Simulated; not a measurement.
LaN: equation of state with LDA

Crystal: LaN.

```
La N
1.0
     4.45848    0.00000    0.00000
     0.00000    4.45848    0.00000
     0.00000    0.00000    3.75611
La N
2 2
Direct
  0.00000 0.50000 0.73851
  0.50000 0.00000 0.26149
  0.00000 0.00000 0.00000
  0.50000 0.50000 0.00000
```

The cell comes from a database or a generator and needn't be the stable form of this composition.

| Item | Value |
| --- | --- |
| Program | unnamed code |
| Task | equation of state |
| Functional | LDA |
| Potentials or basis | built-in PAW |
| Cutoff | 420 eV |
| Density cutoff | 1680 eV |
| k mesh | 6 × 6 × 7 |
| Occupations | fermi-dirac, width 0.05 eV |
| Spin | no spin polarisation |

```yaml
Equilibrium_volume: "17.58 Å³/atom (rough: see the caveat)"
Bulk_modulus_at_fixed_shape_and_positions: 126 GPa (rough)
```

Energy against volume, from the lowest point:
```
volume (Å³/atom)  energy (meV/atom)
          17.546               0.00
          17.919               2.44
          18.293              10.52
          18.666              23.69
          19.039              41.41
          19.413              63.21
          19.786              88.68
```

All runs of the series together: 28 s on 2 threads of Intel(R) Xeon(R) Processor @ 2.70GHz, with other jobs on the host.

Caveat: the minimum lies near or beyond the end of the volumes run; the cell was scaled at fixed shape and fractional positions, which overstates the stiffness of a crystal with free parameters, most of all of layers and chains. The run has no spin-orbit coupling, so splittings on La are missing.
